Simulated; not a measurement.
## How much do the gradients of KCl with sulfur replacing Cl depend on the method?

Cell: a supercell of KCl (rock salt type, Fm-3m) built from an entry of the Crystallography Open Database (COD), with the ions relaxed around the defect (PBE).

Space group Fm-3m (No. 225); a = 18.8788 Å.

```csv
site,Wyckoff,site symmetry,x,y,z
K1,32f,.3m,0.3343,0.8343,0.8343
K2,24e,4m.m,0.5000,0.0000,0.8400
K6,48h,m.m2,0.8337,0.1663,0.0000
K27,4a,m-3m,0.0000,0.5000,0.5000
S,4b,m-3m,0.5000,0.0000,0.0000
Cl29,48i,m.m2,0.6694,0.1694,0.0000
Cl32,32f,.3m,0.8332,0.1668,0.1668
Cl42,24e,4m.m,0.0000,0.5000,0.3334
```

One atom of each set is listed; the run and its k-mesh use a cell of 54 atoms with edges of 13.35, 13.35, 13.35 Å.

First run. Method: Kohn–Sham DFT, PBE, plane waves and PAW, scalar-relativistic, 420 eV cutoff, Γ-centred 2×2×2 k-points, Fermi–Dirac smearing 0.01 eV, cell charge -1.

```csv
site,V_zz (10²¹ V/m²),η
K1,0.10,0.00
K2,-1.86,0.00
K6,0.27,0.47
S,0.00,–
Cl29,-0.54,0.51
Cl32,0.13,0.00
Cl42,-0.092,0.00
```

Second run. The same atoms and settings, except that the functional is r2SCAN and the cutoff is 500 eV.

Task: What does the second run give?

Result: 

```csv
site,V_zz,η,change of V_zz
K1,0.11,0.00,+0.01
K2,-1.97,0.00,-0.11
K6,0.28,0.46,+0.01
S,0.00,–,0.00
Cl29,-0.56,0.38,-0.02
Cl32,0.13,0.00,0.00
Cl42,-0.035,0.00,+0.06
```

The largest change of V_zz is on K2, from -1.86 to -1.97. In per cent, |V_zz| changes by +6 on K, +3 on Cl (all sites that start above 0.5). Other sites without a gradient aren't listed.

The defect repeats with the cell of 54 atoms, so it feels its images: sites between two images don't show the values beside a lone defect, and zeros or small values of η there can come from the images' arrangement. The relaxation keeps the site symmetry m-3m of the start, so the impurity can't leave its site; a start off the site could end lower. A uniform background compensates the cell's charge.

Run times: of two timed runs behind this (inputs of 54 atoms), the shorter took 57 s of wall time and the longer 87 s, on 4 threads of Arm Neoverse V2 or Intel Xeon Platinum 8488C (Sapphire Rapids). Launch command: `dft run input.yaml --threads 4 --pin off --max-ram 8192MiB --backend cpu --events-out ev --progress --plain --runs-dir out`. The hosts were shared with other jobs. The program was a development build.
